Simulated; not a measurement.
# AgI: the effect of functional

AgI:

```
I Ag
1.0
     0.00000    3.21478    3.21478
     3.21478    0.00000    3.21478
     3.21478    3.21478    0.00000
I Ag
1 1
Cartesian
  4.8222 4.8222 4.8222
  0.0000 0.0000 0.0000
```

Measurements of this composition are mostly on another form, of space group No. 229.

The cell isn't the ideal one: volume scaled by 0.98.

Alike in all runs:

```yaml
Program: an electronic-structure code
Task: single point
Potentials_or_basis: built-in PAW
k_mesh: 7 × 7 × 7
Occupations: fermi-dirac, width 0.05 eV
Spin: no spin polarisation
```

Problem. One run gave: gap on the mesh 1.82 eV; pressure 2.4 GPa. Which functional did it use?
A. LDA
B. r2SCAN
C. PBEsol

Solution. B.

```tsv
functional	cutoff	gap on the mesh (eV)	pressure (GPa)
LDA	420 eV (not typed: the program's choice for these potentials)	1.05	-1.4
PBEsol	420 eV (not typed: the program's choice for these potentials)	1.20	0.3
r2SCAN	500 eV (not typed: the program's choice for these potentials)	1.82	2.4
```

Caveats: odd divisions of the mesh miss points on the zone boundary, where band edges often lie, so the gap on the mesh can be too wide; spin-orbit coupling is left out, which moves the levels of the heavy elements; the PAW data sets come from PBE, with cores solved anew for the run's functional, which leaves a small shift of forces and pressure.

Runs at the PBE level aren't shown here.

Wall-clock times with 2 atoms in the input: PBEsol single point, 5.2 s; LDA single point, 5.3 s; r2SCAN single point, 8 s. They ran on 2 threads of Intel Xeon at 2.5 GHz (Skylake/Cascade Lake). Launch command: `dft run input.yaml --threads 2 --pin off --max-ram 5632MiB --backend cpu --events-out ev --progress --plain --runs-dir out`. Each time covers all that its run computed. The hosts were shared, and the program was a development build.
